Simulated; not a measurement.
# TaCo: the effect of starting spin order

The system is TaCo.

```xyz
2
Lattice="3.0684 0.0000 0.0000 0.0000 3.0684 0.0000 0.0000 0.0000 3.0684" Properties=species:S:1:pos:R:3 pbc="T T T"
Ta    0.0000    0.0000    0.0000
Co    1.5342    1.5342    1.5342
```

The cell comes from a database or a generator and needn't be the stable form of this composition.

Alike in all runs:

- Program: an electronic-structure code
- Task: single point
- Functional: PBE
- Potentials or basis: built-in PAW
- Cutoff: 420 eV (not typed: the program's choice for these potentials)
- k mesh: 9 × 9 × 9
- Occupations: fermi-dirac, width 0.05 eV

```tsv
starting spin order	spin	starting moments	energy over the lowest run (meV/atom)	pressure (GPa)	final net moment (μB)	final largest site moment (μB)
spin off	no spin polarisation	-	?	?	?	?
fm	collinear spin, ferromagnetic start	[0.0, 2.0] μB	0.0	2.5	1.76	1.46
random	collinear spin, random start	[0.0, 0.97] μB	0.0	2.5	1.76	1.46
```

**Question.** What does the run with starting spin order spin off give?

**Answer.** Energy over the lowest run 48.8 meV/atom; pressure -2.3 GPa; final net moment 0.00 μB; final largest site moment 0.00 μB.

Run times: 3 timed runs behind this (PBE single point; inputs of 2 atoms) needed 1.3 to 3.1 s of wall time each, on 2 threads of Intel Xeon Platinum 8259CL (Skylake/Cascade Lake). The hosts were shared, so the times are rough. The program was a development build.
